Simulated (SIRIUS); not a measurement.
# InAs (P6_3mc) in SIRIUS: equation of state, part 2 of 3

SIRIUS 7.12.0. The steps go on from the part before.

## 4. Equation of state, PBEsol, 27.96 Å³/atom (volume scaled by 0.98)

sirius.json reads:

```json
{
  "control": {
    "processing_unit": "cpu",
    "std_evp_solver_name": "lapack",
    "gen_evp_solver_name": "lapack",
    "verbosity": 2,
    "print_forces": false,
    "ortho_rf": true,
    "use_second_variation": true,
    "rmt_max": 3.0,
    "num_bands_to_print": 24,
    "save_wf": true
  },
  "parameters": {
    "electronic_structure_method": "full_potential_lapwlo",
    "xc_functionals": ["XC_GGA_X_PBE_SOL", "XC_GGA_C_PBE_SOL"],
    "core_relativity": "dirac",
    "valence_relativity": "iora",
    "num_fv_states": 53,
    "smearing": "fermi_dirac",
    "smearing_width": 0.0018374661,
    "pw_cutoff": 20,
    "gk_cutoff": 3.61,
    "lmax_apw": 10,
    "lmax_rho": 8,
    "lmax_pot": 8,
    "num_mag_dims": 0,
    "auto_rmt": 0,
    "ngridk": [7, 7, 4],
    "shiftk": [0, 0, 0],
    "num_dft_iter": 80,
    "energy_tol": 1e-07,
    "density_tol": 1e-05,
    "use_symmetry": true
  },
  "settings": {"tol_ne": 1e-10},
  "iterative_solver": {"type": "exact"},
  "mixer": {"type": "anderson", "beta": 0.5, "max_history": 8},
  "unit_cell": {
    "lattice_vectors": [[8.0926827005, 0.0, 0.0], [-4.0463413503, 7.0084688034, 0.0], [0.0, 0.0, 13.3059554705]],
    "atom_types": ["As", "In"],
    "atom_files": {"As": "As.json", "In": "In.json"},
    "atoms": {
      "As": [[0.3333333333, 0.6666666667, 0.37491186], [0.6666666667, 0.3333333333, 0.87491186]],
      "In": [[0.3333333333, 0.6666666667, 0.00058814], [0.6666666667, 0.3333333333, 0.50058814]]
    }
  }
}
```

As.json reads:

```json
{
  "name": "arsenic",
  "symbol": "As",
  "number": 33,
  "mass": 74.9216,
  "rmin": 1e-06,
  "rmt": 2.33,
  "nrmt": 800,
  "rinf": 15.07,
  "core": "1s2s2p",
  "valence": [
    {"basis": [{"enu": -0.04, "dme": 0, "n": 0, "auto": 0}, {"enu": -0.04, "dme": 1, "n": 0, "auto": 0}]},
    {"l": 0, "n": 1, "basis": [{"enu": -0.0614, "dme": 0, "n": 0, "auto": 0}]},
    {"l": 1, "n": 2, "basis": [{"enu": 0.06, "dme": 0, "n": 0, "auto": 0}]},
    {"l": 2, "n": 3, "basis": [{"enu": 0.06, "dme": 0, "n": 0, "auto": 0}]},
    {"l": 3, "n": 4, "basis": [{"enu": 0.06, "dme": 0, "n": 0, "auto": 0}]}
  ],
  "lo": [
    {
      "l": 0,
      "basis": [{"enu": -0.0614, "dme": 0, "n": 0, "auto": 0}, {"enu": -0.0614, "dme": 1, "n": 0, "auto": 0}]
    },
    {
      "l": 0,
      "basis": [{"enu": -0.0614, "dme": 1, "n": 0, "auto": 0}, {"enu": -0.0614, "dme": 2, "n": 0, "auto": 0}]
    },
    {
      "l": 0,
      "basis": [{"enu": -6.6908, "dme": 0, "n": 3, "auto": 1}, {"enu": -6.6908, "dme": 1, "n": 3, "auto": 1}]
    },
    {
      "l": 0,
      "basis": [{"enu": -0.0614, "dme": 0, "n": 0, "auto": 0}, {"enu": 2.149, "dme": 0, "n": 0, "auto": 0}]
    },
    {"l": 1, "basis": [{"enu": 0.06, "dme": 0, "n": 0, "auto": 0}, {"enu": 0.06, "dme": 1, "n": 0, "auto": 0}]},
    {
      "l": 1,
      "basis": [{"enu": -4.6409, "dme": 0, "n": 3, "auto": 1}, {"enu": -4.6409, "dme": 1, "n": 3, "auto": 1}]
    },
    {
      "l": 1,
      "basis": [{"enu": -4.6409, "dme": 1, "n": 3, "auto": 1}, {"enu": 0.06, "dme": 0, "n": 0, "auto": 0}]
    },
    {"l": 1, "basis": [{"enu": 0.06, "dme": 0, "n": 0, "auto": 0}, {"enu": 3.4493, "dme": 0, "n": 0, "auto": 0}]},
    {"l": 2, "basis": [{"enu": 0.06, "dme": 0, "n": 0, "auto": 0}, {"enu": 0.06, "dme": 1, "n": 0, "auto": 0}]},
    {
      "l": 2,
      "basis": [{"enu": -1.2485, "dme": 0, "n": 3, "auto": 1}, {"enu": -1.2485, "dme": 1, "n": 3, "auto": 1}]
    },
    {
      "l": 2,
      "basis": [{"enu": -1.2485, "dme": 1, "n": 3, "auto": 1}, {"enu": 0.06, "dme": 0, "n": 0, "auto": 0}]
    },
    {"l": 2, "basis": [{"enu": 0.06, "dme": 0, "n": 0, "auto": 0}, {"enu": 3.8913, "dme": 0, "n": 0, "auto": 0}]},
    {"l": 3, "basis": [{"enu": 0.06, "dme": 0, "n": 0, "auto": 0}, {"enu": 0.06, "dme": 1, "n": 0, "auto": 0}]},
    {"l": 3, "basis": [{"enu": 0.06, "dme": 0, "n": 0, "auto": 0}, {"enu": 3.2651, "dme": 0, "n": 0, "auto": 0}]}
  ],
  "free_atom": [... radial grid and density of the free atom, the start of the SCF ...]
}
```

In.json reads:

```json
{
  "name": "indium",
  "symbol": "In",
  "number": 49,
  "mass": 114.818,
  "rmin": 1e-06,
  "rmt": 2.48,
  "nrmt": 800,
  "rinf": 19.56,
  "core": "1s2s2p3s3p3d",
  "valence": [
    {"basis": [{"enu": -0.04, "dme": 0, "n": 0, "auto": 0}, {"enu": -0.04, "dme": 1, "n": 0, "auto": 0}]},
    {"l": 0, "n": 1, "basis": [{"enu": 0.0042, "dme": 0, "n": 0, "auto": 0}]},
    {"l": 1, "n": 2, "basis": [{"enu": 0.06, "dme": 0, "n": 0, "auto": 0}]},
    {"l": 2, "n": 3, "basis": [{"enu": 0.06, "dme": 0, "n": 0, "auto": 0}]},
    {"l": 3, "n": 4, "basis": [{"enu": 0.06, "dme": 0, "n": 0, "auto": 0}]}
  ],
  "lo": [
    {
      "l": 0,
      "basis": [{"enu": 0.0042, "dme": 0, "n": 0, "auto": 0}, {"enu": 0.0042, "dme": 1, "n": 0, "auto": 0}]
    },
    {
      "l": 0,
      "basis": [{"enu": -4.2173, "dme": 0, "n": 4, "auto": 1}, {"enu": -4.2173, "dme": 1, "n": 4, "auto": 1}]
    },
    {
      "l": 0,
      "basis": [{"enu": -4.2173, "dme": 1, "n": 4, "auto": 1}, {"enu": 0.0042, "dme": 0, "n": 0, "auto": 0}]
    },
    {
      "l": 0,
      "basis": [{"enu": 0.0042, "dme": 0, "n": 0, "auto": 0}, {"enu": 2.6056, "dme": 0, "n": 0, "auto": 0}]
    },
    {"l": 1, "basis": [{"enu": 0.06, "dme": 0, "n": 0, "auto": 0}, {"enu": 0.06, "dme": 1, "n": 0, "auto": 0}]},
    {
      "l": 1,
      "basis": [{"enu": -2.7047, "dme": 0, "n": 4, "auto": 1}, {"enu": -2.7047, "dme": 1, "n": 4, "auto": 1}]
    },
    {
      "l": 1,
      "basis": [{"enu": -2.7047, "dme": 1, "n": 4, "auto": 1}, {"enu": 0.06, "dme": 0, "n": 0, "auto": 0}]
    },
    {"l": 1, "basis": [{"enu": 0.06, "dme": 0, "n": 0, "auto": 0}, {"enu": 3.0517, "dme": 0, "n": 0, "auto": 0}]},
    {"l": 2, "basis": [{"enu": 0.06, "dme": 0, "n": 0, "auto": 0}, {"enu": 0.06, "dme": 1, "n": 0, "auto": 0}]},
    {
      "l": 2,
      "basis": [{"enu": -0.5303, "dme": 0, "n": 4, "auto": 1}, {"enu": -0.5303, "dme": 1, "n": 4, "auto": 1}]
    },
    {
      "l": 2,
      "basis": [{"enu": -0.5303, "dme": 1, "n": 4, "auto": 1}, {"enu": 0.06, "dme": 0, "n": 0, "auto": 0}]
    },
    {"l": 2, "basis": [{"enu": 0.06, "dme": 0, "n": 0, "auto": 0}, {"enu": 3.4419, "dme": 0, "n": 0, "auto": 0}]},
    {"l": 3, "basis": [{"enu": 0.06, "dme": 0, "n": 0, "auto": 0}, {"enu": 0.06, "dme": 1, "n": 0, "auto": 0}]},
    {"l": 3, "basis": [{"enu": 0.06, "dme": 0, "n": 0, "auto": 0}, {"enu": 2.8891, "dme": 0, "n": 0, "auto": 0}]}
  ],
  "free_atom": [... radial grid and density of the free atom, the start of the SCF ...]
}
```

sirius_start.json reads:

```json
{
  "control": {
    "processing_unit": "cpu",
    "std_evp_solver_name": "lapack",
    "gen_evp_solver_name": "lapack",
    "verbosity": 1,
    "print_forces": false,
    "ortho_rf": true,
    "use_second_variation": true,
    "rmt_max": 3.0,
    "num_bands_to_print": 24,
    "save_wf": false
  },
  "parameters": {
    "electronic_structure_method": "full_potential_lapwlo",
    "xc_functionals": ["XC_LDA_X", "XC_LDA_C_PW"],
    "core_relativity": "dirac",
    "valence_relativity": "iora",
    "num_fv_states": 53,
    "smearing": "fermi_dirac",
    "smearing_width": 0.0055123983,
    "pw_cutoff": 20,
    "gk_cutoff": 2.88,
    "lmax_apw": 10,
    "lmax_rho": 8,
    "lmax_pot": 8,
    "num_mag_dims": 0,
    "auto_rmt": 0,
    "ngridk": [3, 3, 2],
    "shiftk": [0, 0, 0],
    "num_dft_iter": 30,
    "energy_tol": 0.01,
    "density_tol": 0.05,
    "use_symmetry": true
  },
  "settings": {"tol_ne": 1e-10},
  "iterative_solver": {"type": "exact"},
  "mixer": {"type": "anderson", "beta": 0.5, "max_history": 8},
  "unit_cell": {
    "lattice_vectors": [[8.0926827005, 0.0, 0.0], [-4.0463413503, 7.0084688034, 0.0], [0.0, 0.0, 13.3059554705]],
    "atom_types": ["As", "In"],
    "atom_files": {"As": "As.json", "In": "In.json"},
    "atoms": {
      "As": [[0.3333333333, 0.6666666667, 0.37491186], [0.6666666667, 0.3333333333, 0.87491186]],
      "In": [[0.3333333333, 0.6666666667, 0.00058814], [0.6666666667, 0.3333333333, 0.50058814]]
    }
  }
}
```

Potentials or basis: all-electron FP-LAPW, apw+lo standard.

Run with:

```console
$ OMP_NUM_THREADS=1 sirius.scf --input=sirius_start.json --output=start.json
$ OMP_NUM_THREADS=1 sirius.scf --input=sirius.json --output=output.json --task=1
```

Standard output:

```text
[info] SIRIUS version : 7.12.0
[info] number of MPI ranks           : 1
[info] MPI grid                      : 1 1
[info] maximum number of OMP threads : 1
[fft] FFT context for density and potential
[fft] =====================================
[fft]   plane wave cutoff                     : 20
[fft]   grid size                             : 54 54 90   total : 262440
[fft]   grid limits                           : -26 27   -26 27   -44 45
[fft]   number of G-vectors within the cutoff : 102061
[fft]   number of G-shells                    : 4940
[fft] FFT context for coarse grid
[fft] =====================================
[fft]   plane wave cutoff                     : 7.22
[fft]   grid size                             : 24 24 36   total : 20736
[fft]   grid limits                           : -11 12   -11 12   -17 18
[fft]   number of G-vectors within the cutoff : 4783
[fft]   number of G-shells                    : 295
[unit cell] lattice vectors
[unit cell]   a1 :       8.0926827005      0.0000000000      0.0000000000
[unit cell]   a2 :      -4.0463413503      7.0084688034      0.0000000000
[unit cell]   a3 :       0.0000000000      0.0000000000     13.3059554705
[unit cell] reciprocal lattice vectors
[unit cell]   b1 :       0.7764032694      0.4482566366     -0.0000000000
[unit cell]   b2 :       0.0000000000      0.8965132732      0.0000000000
[unit cell]   b3 :       0.0000000000     -0.0000000000      0.4722085025
[unit cell] unit cell volume :       754.67805771 [a.u.^3]
[unit cell] 1/sqrt(omega)    :         0.03640149
[unit cell] MT volume        :       233.75400481 (30.97%)
[unit cell] IT volume        :       520.92405290 (69.03%)
[unit cell] number of atom types : 2
[unit cell] type id : 0 symbol : As mt_radius :   2.330000 num_atoms : 2
[unit cell] type id : 1 symbol : In mt_radius :   2.480000 num_atoms : 2
[unit cell] total number of atoms : 4
[... 389 lines left out ...]
[diagonalize] ik:   20   -6.630012   -6.630012   -4.556115   -4.556115   -4.555584   -4.555584   -4.555584   -4.555584   -4.084870   -4.084870   -2.560525   -2.560525   -2.560326   -2.560326   -2.560325   -2.560325   -1.147165   -1.147165   -1.146897   -1.146897   -1.146893   -1.146893   -1.146505   -1.146505
[diagonalize] ik:   21   -6.630012   -6.630012   -4.556115   -4.556115   -4.555584   -4.555584   -4.555584   -4.555584   -4.084870   -4.084870   -2.560525   -2.560525   -2.560327   -2.560327   -2.560325   -2.560325   -1.147163   -1.147163   -1.146897   -1.146897   -1.146889   -1.146889   -1.146496   -1.146496
[diagonalize] ik:   22   -6.630012   -6.630012   -4.556115   -4.556115   -4.555584   -4.555584   -4.555584   -4.555584   -4.084870   -4.084870   -2.560525   -2.560525   -2.560327   -2.560327   -2.560325   -2.560325   -1.147156   -1.147156   -1.146899   -1.146899   -1.146887   -1.146887   -1.146494   -1.146494
[diagonalize] ik:   23   -6.630012   -6.630012   -4.556115   -4.556115   -4.555583   -4.555583   -4.555583   -4.555583   -4.084870   -4.084870   -2.560525   -2.560525   -2.560326   -2.560326   -2.560325   -2.560325   -1.147156   -1.147156   -1.146897   -1.146897   -1.146890   -1.146890   -1.146486   -1.146486
[generate_core_charge_density] atom class : 0
[generate_core_charge_density]   n,l,k : 1 0 1  energy :        -429.88899709
[generate_core_charge_density]   n,l,k : 2 0 1  energy :         -54.23182132
[generate_core_charge_density]   n,l,k : 2 1 1  energy :         -48.43084526
[generate_core_charge_density]   n,l,k : 2 1 2  energy :         -47.08851820
[generate_core_charge_density] atom class : 1
[generate_core_charge_density]   n,l,k : 1 0 1  energy :       -1018.49954525
[generate_core_charge_density]   n,l,k : 2 0 1  energy :        -152.21376646
[generate_core_charge_density]   n,l,k : 2 1 1  energy :        -141.94995608
[generate_core_charge_density]   n,l,k : 2 1 2  energy :        -134.20587158
[generate_core_charge_density]   n,l,k : 3 0 1  energy :         -28.63082363
[generate_core_charge_density]   n,l,k : 3 1 1  energy :         -24.48837654
[... 28 lines left out ...]
[find] valence_eval_sum               :    -159.05285751
[find] core_eval_sum                  :   -9539.76782430
[find] kinetic energy                 :   16971.07819125
[find] enuc                           :  -19751.93293123
[find] <rho|V^{XC}>                   :    -629.47727503
[find] <rho|E^{XC}>                   :    -479.15490234
[find] <mag|B^{XC}>                   :       0.00000000
[find] <rho|V^{H}>                    :  -26040.42159803
[find] smearing (-TS)                 :      -0.00004292
[find] SCF correction                 :       0.00007639
[find] Total energy                   :  -16280.22036495 (Ha),  -32560.44072990 (Ry)
[find] Free energy (E-TS)             :  -16280.22040787 (Ha),  -32560.44081574 (Ry)
[find] band gap (eV)                  :       0.00000000
[find] Efermi                         :       0.14735740
[find] iteration : 7, RMS (target) : 2.9533e-06 (1.0000e-05) , energy difference (target) : -3.0352e-08 (1.0000e-07)
[find] converged after 8 SCF iterations!
[find] Charges and magnetic moments
[find] --------------------------------------------------------------------------------
[find] atom      charge    core leakage
[find] --------------------------------------------------------------------------------
[find]    0   31.344412    0.000000e+00
[find]    1   31.344412    0.000000e+00
[find]    2   47.145889    5.001324e-10
[find]    3   47.145889    5.001324e-10
[find] total core leakage    : 1.00026488e-09
[find] interstitial charge   : 7.019393
[find] total charge          : 163.999995
[find] Energy
[find] --------------------------------------------------------------------------------
[find] valence_eval_sum               :    -159.05285751
[find] core_eval_sum                  :   -9539.76782430
[find] kinetic energy                 :   16971.07819125
[find] enuc                           :  -19751.93293123
[find] <rho|V^{XC}>                   :    -629.47727503
[find] <rho|E^{XC}>                   :    -479.15490234
[find] <mag|B^{XC}>                   :       0.00000000
[find] <rho|V^{H}>                    :  -26040.42159803
[find] smearing (-TS)                 :      -0.00004292
[find] SCF correction                 :       0.00007639
[find] Total energy                   :  -16280.22036495 (Ha),  -32560.44072990 (Ry)
[find] Free energy (E-TS)             :  -16280.22040787 (Ha),  -32560.44081574 (Ry)
[find] band gap (eV)                  :       0.00000000
[find] Efermi                         :       0.14735740
```

Wall time 6.5 min (1 thread of Arm Neoverse N1, shared host); peak memory 0.85 GiB.

Results:

| Quantity | Value |
| --- | --- |
| Free energy | -443007.3657 eV |
| Band gap on the k mesh | none (metal or under the smearing width) |
| All electrons inside the program's atomic spheres | In 47.15; As 31.34 (radii As 2.33, In 2.48 bohr) |

[end of part 2 of 3]
